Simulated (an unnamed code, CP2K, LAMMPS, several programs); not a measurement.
## What each method gives for Cd4Te3Se (R3m)

Cd4Te3Se (R3m) from a database structure, relaxed with r2SCAN in the unnamed code, was computed with several methods. Space group R3m (No. 160), trigonal; conventional cell a = 4.565 Å, c = 44.682 Å, 33.60 Å³ an atom. Around Cd lie 1 Se at 2.66 Å and 3 Te at 2.82 Å; around Cd lie 3 Se at 2.74 Å and 1 Te at 2.84 Å; around Cd lie 4 Te at 2.82–2.83 Å; around Te lie 4 Cd at 2.82–2.84 Å; around Te lie 4 Cd at 2.82–2.83 Å; around Se lie 4 Cd at 2.66–2.74 Å. Spin-unpolarised throughout; all numbers are computed.

```yaml
crystal:
  lattice:
    - [2.28247, 1.31779, 14.89389]
    - [-2.28247, 1.31779, 14.89389]
    - [0.00000, -2.63557, 14.89389]
  atoms:
    - { symbol: Cd, position: [0.99634, 0.99634, 0.99634] }
    - { symbol: Cd, position: [0.25375, 0.25375, 0.25375] }
    - { symbol: Cd, position: [0.50113, 0.50113, 0.50113] }
    - { symbol: Cd, position: [0.74870, 0.74870, 0.74870] }
    - { symbol: Te, position: [0.19015, 0.19015, 0.19015] }
    - { symbol: Te, position: [0.43777, 0.43777, 0.43777] }
    - { symbol: Te, position: [0.68533, 0.68533, 0.68533] }
    - { symbol: Se, position: [0.93684, 0.93684, 0.93684] }
```

Gaps and times are for a single point on this cell; volume and bulk modulus come from each method's own relaxation or energy curve at fixed shape, which is too stiff where a cell has free coordinates or axes. Times are rough, from shared hosts (Arm Neoverse V2), and each method has its own mesh and cell size. A double dagger marks a value from a curve with shape and coordinates held. Gaps from k meshes are read at a limited set of points (mesh, symmetry points, PBE's band edges), so each method's own least gap may be somewhat smaller. Force fields have no electrons; where one was fitted to this phase, its volume and modulus reflect the fit. Minimal bases can be far off for gaps. d marks a direct gap, i an indirect one (no mark: not told apart), a dash a value that wasn't computed or didn't pass its checks.

| method | kind | gap (eV) | own volume (Å³/atom) | bulk modulus (GPa) | atoms computed | processor time |
| --- | --- | --- | --- | --- | --- | --- |
| CdTeZnSeHgS0.sw (LAMMPS) | force field | – | 32.33 | 45‡ | 8 | – |
| CdTeSe.bop.table (LAMMPS) | force field | – | 32.31 | 39‡ | 8 | – |
| light PBE (260 eV, its own mesh) | light plane-wave | 0.30 d | – | – | 8 | 9.3 s |
| PBE | semilocal | 0.35 d | 34.57 | 37‡ | 8 | 83 s |
| r2SCAN | semilocal | 0.79 d | 33.60 | 43‡ | 8 | 2.9 min |
| PBE/SZV (CP2K) | small basis | 0.59 d | 36.27‡ | 38‡ | 8 | – |
| PBE/DZVP (CP2K) | small basis | 0.37 d | – | – | 8 | – |

Against r2SCAN (0.79 eV) the nearest gap at the points sampled is that of PBE/SZV (CP2K) (-0.20 eV) and the farthest that of light PBE (260 eV, its own mesh) (-0.50 eV). r2SCAN is only a yardstick of convenience: semilocal gaps usually lie below measured ones, which GLLB-SC and hybrids aim to mend.

Volumes against r2SCAN's: CdTeZnSeHgS0.sw (LAMMPS) -3.8 %, CdTeSe.bop.table (LAMMPS) -3.8 %, PBE +2.9 %.

Runs without a result: GLLB-SC (GPAW) (single point).

No spin-orbit coupling is included; it can move band edges with weight on the heavy atoms by tenths of an eV.
